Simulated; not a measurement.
## Nb₃SnS₆ — 93Nb nuclear quadrupole resonance

Cell: a Materials Project structure (computed, not necessarily an observed phase).

```cif
data_Nb3SnS6
_symmetry_space_group_name_H-M 'P6_322'
_symmetry_Int_Tables_number 182
_cell_length_a 5.8502
_cell_length_b 5.8502
_cell_length_c 14.4534
_cell_angle_alpha 90.000
_cell_angle_beta 90.000
_cell_angle_gamma 120.000
loop_
_atom_site_label
_atom_site_type_symbol
_atom_site_symmetry_multiplicity
_atom_site_Wyckoff_symbol
_atom_site_fract_x
_atom_site_fract_y
_atom_site_fract_z
Nb1 Nb 4 f 0.3333 0.6667 0.9989
Nb2 Nb 2 a 0.0000 0.0000 0.0000
Sn Sn 2 c 0.3333 0.6667 0.2500
S S 12 i 0.6676 0.6673 0.3923
```

One atom of each set is listed.

The numbers come from a DFT calculation (PBE, plane waves and PAW, scalar-relativistic, 420 eV cutoff, Γ-centred 6×6×2 k-points, Fermi–Dirac smearing 0.05 eV).

93Nb: I = 9/2, Q = -320.0 mb (year-2017 value). Static lattice, zero field.

Sites with a gradient: Nb1 (4 atoms; 6 S at 2.49–2.51 Å); Nb2 (2 atoms; 6 S at 2.49 Å).

**Question.** The simulated spectrum has lines at 0.887, 1.27, 1.77, 2.55, 2.66, 3.55, 3.82, 5.10 MHz. Sort them into the sets that belong together, and say which site each set most likely comes from.

**Answer.** For I = 9/2 and η = 0 the lines are |C_Q|/24 times 1, 2, 3 and 4; η shifts the lowest up most. Nb1: 1.27, 2.55, 3.82, 5.10 MHz (|C_Q| = 30.6 MHz, η = 0.00). Nb2: 0.887, 1.77, 2.66, 3.55 MHz (|C_Q| = 21.3 MHz, η = 0.00).

The sites follow from the calculation. An axis of threefold or higher order runs through Nb2 and Nb1, so V_zz lies along it and η is zero.

With no gap above 0.1 eV, as in a metal, the gradients can converge slowly in k. Without spin–orbit coupling (the program notes it for Nb) the gradients can shift by some per cent, and by up to a factor of two, as the program warns.

Timing: the run behind this (20 atoms in its input) took 49 s on one thread of Intel Xeon Platinum 8488C (Sapphire Rapids). The command was `dft run input.yaml --threads 1 --pin off --max-ram 2560MiB --backend cpu --events-out ev --progress --plain --runs-dir out`. The host was shared, so the time is rough. The program was a development build.
